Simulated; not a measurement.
# HoSb (Fm-3m): reference runs, part 2 of 2

Earlier steps stand in the parts before.

## (3) Single point, PBE, collinear spin, ferromagnetic start (atoms moved at random, drawn with an rms of 0.05 Å)

input.yaml

```yaml
crystal:
  lattice:
    - [0.0, 3.065, 3.065]
    - [3.065, 0.0, 3.065]
    - [3.065, 3.065, 0.0]
  atoms:
    - { symbol: Ho, position: [0.007647, -0.004368, -0.00193], spin: 4.0 }
    - { symbol: Sb, position: [0.512479, 0.493596, 0.496385] }
hamiltonian:
  xc: pbe
  pseudopotentials: { kind: paw }
magnetization:
  spin_polarized: true
kpoints:
  mp_grid: { grid: [8, 8, 8] }
scf:
  occupations: { method: fermi_dirac, width: 0.05 }
output:
  forces: true
  stress: true
  eigenvalues: true
```

Potentials or basis: built-in PAW.

Launch:

```sh
> dft run input.yaml --threads 2 --pin off --max-ram 5120MiB --backend cpu --events-out ev --progress --plain --runs-dir out
```

The log of the run:

```text
Warning: where this run starts from atoms, the 4f shell of Ho (site 0, from 0) starts with a moment of 3.52 μB, by Hund's first rule and in the place of the 4.00 μB that the deck gives it, the electrons of either spin spread evenly over its orbitals. The first iterations hold it so, then one of them chooses the order of the orbitals in the run's own bands; that SCF has its whole band count from the start. To start from spheres of the given moment, with no order chosen, type scf.initial_density.shell_occupations: []
Warning: RAYON_NUM_THREADS=2 ignored (pool sized by the plan → 2); use --threads N
Engine: dft, aarch64-unknown-linux-gnu
Pseudopotentials: kind: paw
Pseudopotential: Ho, paw, valence charge 21, recommended cutoff 420 eV (normal), Ho.paw
Pseudopotential: Sb, paw, valence charge 15, recommended cutoff 420 eV (normal), Sb.paw
Functional definition: PBE
  parameter kappa = 0.804
  parameter beta = 0.06672455060314922
  exchange = pbe_x(kappa = kappa, mu = beta*pi^2/3)
  correlation = pbe_c(beta = beta)
Crystal: 2 atoms, lattice volume = 57.587 Å³
Basis set: ecut = 420 eV, 1139 PW (Γ), exchange–correlation on 60×60×60 points (8 copies of the dense FFT grid, shifted against one another)
Bands: 24, of which v1, the nominal top of the filled ones, is band 18 counted from 1 (17 counted from 0)
Symmetry: 1 space group operations
Space group: P1 (ITA 1), of the structure as read, at distance tolerance 3.9e-5 Å
Magnetic group: BNS 1.1 (UNI 1), of the structure as read, at distance tolerance 3.9e-5 Å
k-points: 260 of 512 (time reversal used)
Non-local potential: Ho, projectors of the file, l = 0: 3, l = 1: 2, l = 2: 2, l = 3: 3
Non-local potential: Sb, projectors of the file, l = 0: 2, l = 1: 2, l = 2: 2, l = 3: 2
PAW form: soft (Blöchl's): semilocal exchange-correlation on the pseudo side does not see the compensation charge
PAW one-centre angular grid: Ho, 590 points (default); XC on 64 Gauss nodes
PAW one-centre angular grid: Sb, 590 points (default); XC on 64 Gauss nodes
Initial density: superposition of atomic densities (chi_scale 0.1, normalization cell, long waves kept (reshape's long-wave potential 0.00 eV rms))
Initial wavefunctions: pseudopotential atomic-orbital guess
Functional: x = pbe(κ = 0.804, μ = 0.2195149727645171), c = pbe(β = 0.06672455060314922)
SCF iter   1: F=—  HF=-17807.150799 eV  |F-HF|=—  |Δ(HF+E_count)|=         —  Δρ=2.53e-2 (↑2.53e-2 ↓2.27e-2)  dr2=2.07e0  dr2_m=2.83e-3  M=3.535 μB ∫|m|=3.535 μB  β_m=0.30  ethr=3.10e-3  ⟨swp⟩=5.3  Hψ=52565  notcnv=0
preconditioner: auto → Kerker (q_TF=auto, 2.523 Å⁻¹)  [metal: Δε(μ)=0.021 eV  Ē_g=15.433 eV  σ=0.050 eV  W_gap=0.11  n_scr=14 (ndim 8)  ℏωp=28.5 eV  f_vac=0.000  D(μ)=10.92/eV (n_scr^D=180)]
spin=Collinear: Kerker preconditioning applied to the charge; magnetization (m = ρ↑ − ρ↓) channel mixes plain (no charge-response kernel on spin).
SCF iter   2: F=—  HF=-17805.364695 eV  |F-HF|=—  |Δ(HF+E_count)|=    1.79e0  Δρ=1.57e-2 (↑1.57e-2 ↓1.33e-2)  dr2=7.80e-1  dr2_m=5.54e-3  M=3.577 μB ∫|m|=3.577 μB  β_m=0.44  ethr=3.10e-3  ⟨swp⟩=3.0  Hψ=24548  notcnv=0  defer=70
SCF iter   3: F=—  HF=-17805.113983 eV  |F-HF|=—  |Δ(HF+E_count)|=   2.51e-1  Δρ=8.35e-3 (↑8.35e-3 ↓6.29e-3)  dr2=1.87e-1  dr2_m=2.30e-3  M=3.601 μB ∫|m|=3.601 μB  β_m=0.45  ethr=2.17e-3  ⟨swp⟩=3.5  Hψ=28049  notcnv=0  defer=2
SCF iter   4: F=—  HF=-17805.247265 eV  |F-HF|=—  |Δ(HF+E_count)|=   1.33e-1  Δρ=6.32e-3 (↑2.59e-3 ↓6.32e-3)  dr2=1.85e-2  dr2_m=4.26e-3  M=3.660 μB ∫|m|=3.660 μB  β_m=0.72  ethr=5.19e-4  ⟨swp⟩=3.0  Hψ=26961  notcnv=0  defer=2
SCF iter   5: F=—  HF=-17805.259101 eV  |F-HF|=—  |Δ(HF+E_count)|=   1.18e-2  Δρ=6.75e-3 (↑1.33e-3 ↓6.75e-3)  dr2=2.48e-2  dr2_m=5.17e-3  M=3.721 μB ∫|m|=3.721 μB  β_m=0.33  ethr=5.15e-5  ⟨swp⟩=2.0  Hψ=29021  notcnv=0
SCF iter   6: F=—  HF=-17805.168792 eV  |F-HF|=—  |Δ(HF+E_count)|=   9.03e-2  Δρ=2.92e-3 (↑1.33e-3 ↓2.92e-3)  dr2=2.52e-3  dr2_m=1.77e-3  M=3.747 μB ∫|m|=3.747 μB  β_m=0.75  ethr=5.15e-5  ⟨swp⟩=2.9  Hψ=26428  notcnv=0
SCF iter   7: F=—  HF=-17805.145153 eV  |F-HF|=—  |Δ(HF+E_count)|=         —  Δρ=1.75e-2 (↑6.26e-4 ↓1.75e-2)  dr2=1.91e-2  dr2_m=4.07e-2  M=3.725 μB ∫|m|=3.735 μB  β_m=0.75  ethr=7.00e-6  ⟨swp⟩=2.4  Hψ=29437  notcnv=0
Mixer restart at iter 7: flushing history
iteration 7: the lowest order of the open f orbitals that was found in this iteration's bands is taken; the next order that was found lies 2 meV over it there
SCF iter   8: F=—  HF=-17805.759251 eV  |F-HF|=—  |Δ(HF+E_count)|=         —  Δρ=1.20e-2 (↑1.08e-3 ↓1.20e-2)  dr2=6.83e-2  dr2_m=1.88e-2  M=3.823 μB ∫|m|=3.831 μB  β_m=0.75  ethr=7.00e-6  ⟨swp⟩=2.8  Hψ=26480  notcnv=0  defer=1
Mixer restart at iter 8: flushing history
[... 21 lines left out ...]
SCF iter  29: F=—  HF=-17805.817169 eV  |F-HF|=—  |Δ(HF+E_count)|=   1.01e-6  Δρ=1.95e-5 (↑3.44e-6 ↓1.95e-5)  dr2=8.65e-8  dr2_m=4.42e-8  M=3.757 μB ∫|m|=3.770 μB  β_m=0.88  ethr=1.64e-11  ⟨swp⟩=3.7  Hψ=33306  notcnv=0  defer=2
SCF iter  30: F=—  HF=-17805.817168 eV  |F-HF|=—  |Δ(HF+E_count)|=   8.60e-7  Δρ=2.56e-5 (↑2.25e-6 ↓2.56e-5)  dr2=9.33e-8  dr2_m=8.43e-8  M=3.757 μB ∫|m|=3.771 μB  β_m=0.64  ethr=1.64e-11  ⟨swp⟩=3.1  Hψ=28312  notcnv=0  defer=2
SCF iter  31: F=—  HF=-17805.817169 eV  |F-HF|=—  |Δ(HF+E_count)|=   1.60e-6  Δρ=8.86e-6 (↑1.67e-6 ↓8.86e-6)  dr2=2.85e-8  dr2_m=8.95e-9  M=3.757 μB ∫|m|=3.770 μB  β_m=0.87  ethr=1.64e-11  ⟨swp⟩=3.5  Hψ=29347  notcnv=0  defer=2
SCF iter  32: F=—  HF=-17805.817170 eV  |F-HF|=—  |Δ(HF+E_count)|=   2.85e-7  Δρ=5.69e-6 (↑4.47e-7 ↓5.69e-6)  dr2=2.70e-9  dr2_m=4.25e-9  M=3.757 μB ∫|m|=3.770 μB  β_m=0.93  ethr=1.64e-11  ⟨swp⟩=3.6  Hψ=29541  notcnv=0  defer=2
SCF iter  33: F=—  HF=-17805.817170 eV  |F-HF|=—  |Δ(HF+E_count)|=   4.68e-8  Δρ=3.62e-6 (↑5.79e-7 ↓3.62e-6)  dr2=3.39e-9  dr2_m=1.53e-9  M=3.757 μB ∫|m|=3.770 μB  β_m=0.97  ethr=7.49e-12  ⟨swp⟩=3.0  Hψ=25060  notcnv=0  defer=2
SCF iter  34: F=-17805.817170 eV  HF=-17805.817170 eV  |F-HF|=6.18e-9  |Δ(HF+E_count)|=   2.20e-8  Δρ=3.72e-6 (↑4.30e-7 ↓3.72e-6)  dr2=7.24e-9  dr2_m=1.85e-9  M=3.757 μB ∫|m|=3.770 μB  ethr=7.49e-12  ⟨swp⟩=2.3  Hψ=45510  notcnv=0
SCF 1 converged in 34 iterations: F = -17805.817170 eV  dr2 = 7.24e-9
SCF converged after 34 iterations
Magnetization: 3.7571 μB (19.8786 up, 16.1214 down)
Absolute magnetization: 3.7640 μB (∫|ρ↑−ρ↓|, with the PAW one-centre terms)
Spin contamination: 0.0356 ħ² per cell (⟨S²⟩ above its minimum at these occupations)
Per-site moments (μB) at R_I (Å): [(3.7004020369586423, 1.2596192375609532), (0.005368139387248041, 1.2596192375609532)]
Free energy (F): -17805.817170 eV
Harris-Foulkes:  -17805.817170 eV  (|F-HF|=6.18e-9)
Internal energy: -17805.787923 eV  (E = F + TS)
E sigma→0 (E₀):  -17805.802546 eV
Entropy (-TS):   -0.029247 eV (-14.623 meV/atom)
Fermi energy:    11.325130 eV
--- Per-component energies (eV) ---
  E_band       = -146.708459
  E_kinetic    = 580.708081
  E_local      = -5446.533380  (includes V_loc(G=0)·N_el)
  E_nonlocal   = 985.591360
  E_hartree    = 2379.203740
  E_xc         = -334.960976
  E_vxc        = -322.129584  (∫ρ·V_xc dr)
  E_paw        = -11577.073103  (= ΣΔE_a)
  E_vpaw       = -702.746123  (= ΣTr[D̂ρ^β])
  E_aug_tail   = 0.000034  (compensation charges beyond the density's cutoff)
  E_ewald      = -4392.723679
  E_smearing   = -0.029247  (= −TS)
  E_closure    = -0.000000  (closes the sum)
  Σ components = -17805.817170   (vs F -17805.817170, Δ=0.00e0)
--- Forces (eV/Å), atoms counted from 1 ---
  atom   1  Ho    -0.05880709     0.04966935     0.04477080
  atom   2  Sb     0.05880645    -0.04966880    -0.04477031
  max |Σ_I F_I| component: 6.46e-7 eV/Å
--- Stress (GPa, compression-positive) ---
        3.364404      -0.198299      -0.162693
       -0.198278       3.361039       0.163062
       -0.162930       0.162884       3.276852
  P = ⅓ Tr σ = 3.3341 GPa (33.341 kbar)
--- Band table (eV; the first three rows and the last of 520) ---
  k-point 0 ↑: bands = ["-36.8020", "-16.2854", "-16.2822", "-16.2526", "-16.2507", "-16.2453", "-11.6888", "-11.6806", "-11.6694", "1.7192", "7.8612", "7.8984", "7.8991", "8.0794", "8.7061", "8.7949", "8.8423", "12.7462", "12.7525", "12.7681", "13.2200", "13.2268", "13.2327", "13.9806"]
  k-point 1 ↑: bands = ["-36.8016", "-16.2868", "-16.2837", "-16.2524", "-16.2504", "-16.2449", "-11.6961", "-11.6856", "-11.6695", "1.8966", "7.8667", "7.8951", "7.8992", "8.0765", "8.7080", "8.7975", "8.8373", "11.2970", "11.8547", "11.8617", "13.5182", "13.5243", "13.6876", "15.0544"]
  k-point 2 ↑: bands = ["-36.8006", "-16.2903", "-16.2873", "-16.2520", "-16.2496", "-16.2439", "-11.7338", "-11.6816", "-11.6657", "2.3826", "7.8778", "7.8875", "7.9023", "8.0624", "8.7004", "8.8055", "8.8233", "9.5697", "10.8967", "10.9028", "13.9313", "14.0905", "14.0969", "16.7518"]
  k-point 259 ↓: bands = ["-35.1924", "-16.2922", "-16.2902", "-16.2505", "-16.2474", "-16.2435", "-10.6582", "-10.5207", "-10.5123", "3.4081", "7.5005", "10.1786", "10.1813", "10.5741", "10.5908", "10.6006", "11.3506", "11.8397", "11.8859", "11.9229", "15.5741", "15.7803", "15.7906", "15.8116"]
```

Run time: 2.8 min. Hardware: 2 threads of Arm Neoverse V1, shared host; peak memory 0.79 GiB.

What came out:

| Item | Value |
| --- | --- |
| Free energy | -17805.8172 eV |
| Pressure | 3.3 GPa |
| Band gap on the k mesh | none (metal or under the smearing width) |
| Net moment | 3.76 μB per cell |
| Absolute moment | 3.76 μB per cell |
| Site moments | Ho +3.70; Sb +0.01 μB |

Levels at points of the mesh, in eV from the Fermi level:
Spin up:
```tsv
k point	band 16	band 17	band 18	band 19	band 20	band 21	band 22	band 23	band 24
(0.00, 0.00, 0.00)	-2.53	-2.48	1.42	1.43	1.44	1.89	1.90	1.91	2.66
(0.00, 0.00, -0.50)	-2.53	-2.50	-2.50	-1.27	-1.26	4.05	4.05	4.09	4.12
(0.00, -0.50, 0.00)	-2.53	-2.51	-2.50	-1.27	-1.26	4.04	4.05	4.09	4.12
(0.00, -0.50, -0.50)	-2.51	-2.50	-2.40	-0.11	-0.09	0.17	3.19	3.64	4.89
(-0.50, 0.00, 0.00)	-2.53	-2.49	-2.48	-1.27	-1.27	4.04	4.05	4.07	4.12
(-0.50, 0.00, -0.50)	-2.51	-2.50	-2.40	-0.11	-0.09	0.17	3.19	3.64	4.89
(-0.50, -0.50, 0.00)	-2.54	-2.52	-2.40	-0.10	-0.10	0.17	3.18	3.64	4.88
(-0.50, -0.50, -0.50)	-2.53	-2.50	-2.50	-1.27	-1.26	4.05	4.05	4.09	4.12
```
Spin down:
| k point | band 12 | band 13 | band 14 | band 15 | band 16 | band 17 | band 18 | band 19 | band 20 | band 21 |
| --- | --- | --- | --- | --- | --- | --- | --- | --- | --- | --- |
| (0.00, 0.00, 0.00) | -0.80 | -0.73 | -0.26 | 0.15 | 0.55 | 0.59 | 1.67 | 1.76 | 1.87 | 2.17 |
| (0.00, 0.00, -0.50) | -1.15 | -1.14 | -0.75 | -0.73 | -0.72 | 0.03 | 0.51 | 0.56 | 0.60 | 4.25 |
| (0.00, -0.50, 0.00) | -1.15 | -1.14 | -0.78 | -0.73 | -0.73 | 0.03 | 0.55 | 0.59 | 0.60 | 4.23 |
| (0.00, -0.50, -0.50) | -1.00 | -0.75 | -0.73 | -0.48 | -0.08 | 0.34 | 0.36 | 0.57 | 0.60 | 0.91 |
| (-0.50, 0.00, 0.00) | -1.15 | -1.15 | -0.74 | -0.72 | -0.70 | 0.05 | 0.48 | 0.53 | 0.55 | 4.28 |
| (-0.50, 0.00, -0.50) | -1.00 | -0.74 | -0.73 | -0.48 | -0.08 | 0.34 | 0.36 | 0.57 | 0.60 | 0.91 |
| (-0.50, -0.50, 0.00) | -0.91 | -0.91 | -0.75 | -0.24 | -0.15 | 0.18 | 0.36 | 0.54 | 0.77 | 0.87 |
| (-0.50, -0.50, -0.50) | -1.15 | -1.14 | -0.75 | -0.73 | -0.72 | 0.03 | 0.51 | 0.56 | 0.60 | 4.25 |

Caveat: the magnetic or orbital state may not be the lowest; spin-orbit coupling is left out, which moves the levels of the heavy elements; without U or exact exchange the f levels are misplaced, which can close gaps and shift moments and volumes. The state reached can hang on the start; a lower one may exist.
